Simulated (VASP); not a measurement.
Runs of VASP 6.6.1 on CaIn. Symmetry: Pm-3m, No. 221, cubic system. The conventional cell has a = 3.843 Å, b = 3.843 Å, c = 3.843 Å, α = 90.00°, β = 90.00°, γ = 90.00°. Around In (site symmetry m-3m) lie 8 Ca at 3.33 Å. Ca (site symmetry m-3m) is surrounded by 8 In at 3.33 Å. The cell comes from a database or a generator and needn't be the stable form of this composition.

```tsv
task	level	potentials or basis	spin	cell	k mesh	cutoff (eV)	smearing	optimiser	k mesh for the DOS	gap on the mesh (eV)	pressure (GPa)	relaxed volume (Å³/atom)
relaxation of cell and atoms	PBE+D2	VASP PAW PBE potentials, release 64 (In_d, Ca_sv)	off	relaxed	7 × 7 × 7	600	gaussian 0.1 eV	vasp	-	none	0.0	(a)
relaxation of cell and atoms	r2SCAN+rVV10	VASP PAW PBE potentials, release 64 (In_d, Ca_sv)	off	relaxed	7 × 7 × 7	600	gaussian 0.05 eV	-	-	none	0.0	27.94
relaxation of the atoms	PBE	VASP PAW PBE potentials, release 64 (In_d, Ca_sv)	off	atoms relaxed from: atoms moved at random, drawn with an rms of 0.1 Å	7 × 7 × 7	520	methfessel-paxton 0.2 eV	BFGS	-	none	0.6	-
single point	optB86b-vdW	VASP PAW PBE potentials, release 54 (In_d, Ca_sv)	collinear, zero start	volume scaled by 0.96	7 × 7 × 7	520	fermi-dirac 0.05 eV	-	-	none	0.6	-
```

Question: Estimate the missing entries.

Answer: (a) 26.91.

Caveats: pairwise dispersion overbinds metals, which lowers pressure and volume (some runs); the PAW data sets were made with another functional, which shifts forces and pressure a little (some runs); atom-pairwise D2, TS and ULG terms overbind metals (some runs).

A k mesh can miss the band edges, and the runs leave out spin-orbit coupling on In.

A gap of «none» marks a metal or a gap under the smearing width.

Time and hardware: 4 timed runs behind this (inputs of 2 atoms) took 75 s to 8.6 min of wall time each, on one MPI rank of Intel Xeon Platinum 8375C (Ice Lake). Of these: optB86b-vdW single point, 75 s; PBE+D2 cell relaxation, 2.2 min; PBE relaxation, 8.6 min. Each time covers all that its run computed. The hosts were shared, so the times are rough.
